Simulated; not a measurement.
# Polymorphs of GaN

These are results of DFT r2SCAN, scalar-relativistic, plane waves, PAW, not measurements. Settings: cutoff 500 eV, Γ-centred meshes no coarser than 0.19 Å⁻¹ for metals and 0.3 Å⁻¹ for insulators (2π included), Gaussian smearing.

Temperature and zero-point effects are left out. Larger cells and other orderings weren't all tried, so the list isn't exhaustive. The k mesh leaves about 4 meV/atom of noise in metals. No run is spin-polarised.

| # | started from | space group | atoms | V (Å³/atom) | ΔE (meV/atom) | gap on mesh (eV) |
| --- | --- | --- | --- | --- | --- | --- |
| 1 | database cell | P6_3mc (No. 186) | 4 | 11.4 | 0 | 2.35 |
| 2 | database cell | F-43m (No. 216) | 2 | 11.4 | 7 | 2.17 |
| 3 | database cell | P6_3mc (No. 186) | 8 | 10.9 | 295 | 1.77 |
| 4 | CuAu (L1_0) type, changed | Pm-3m (No. 221) | 2 | 9.8 | 1824 | 0.00 |

The lowest structure: Space group P6_3mc (No. 186), hexagonal, a = 3.183 Å, c = 5.184 Å. Ga has 4 N at 1.95 Å; N is coordinated by 4 Ga at 1.95 Å. Its energy against the elements is -0.653 eV/atom. The zero of energy is the lowest elemental structures computed at the same level (N₂ as a molecule); no fitted shifts are applied.

```
Ga N
1.0
     3.18310    0.00000    0.00000
    -1.59155    2.75664    0.00000
     0.00000    0.00000    5.18358
Ga N
2 2
Direct
  0.66667 0.33333 0.49911
  0.33333 0.66667 0.99911
  0.66667 0.33333 0.87589
  0.33333 0.66667 0.37589
```

The second: Space group F-43m (No. 216), cubic, a = 4.498 Å. Around Ga lie 4 N at 1.95 Å; N is coordinated by 4 Ga at 1.95 Å.

Run times: 18 of the runs behind this (inputs of 2 to 8 atoms) took 3 s to 7.7 min of wall time each (median 24 s), on 1 to 8 threads of various AMD EPYC, Arm Neoverse and Intel Xeon processors (where recorded). Some hosts were shared, and the program was a development build.
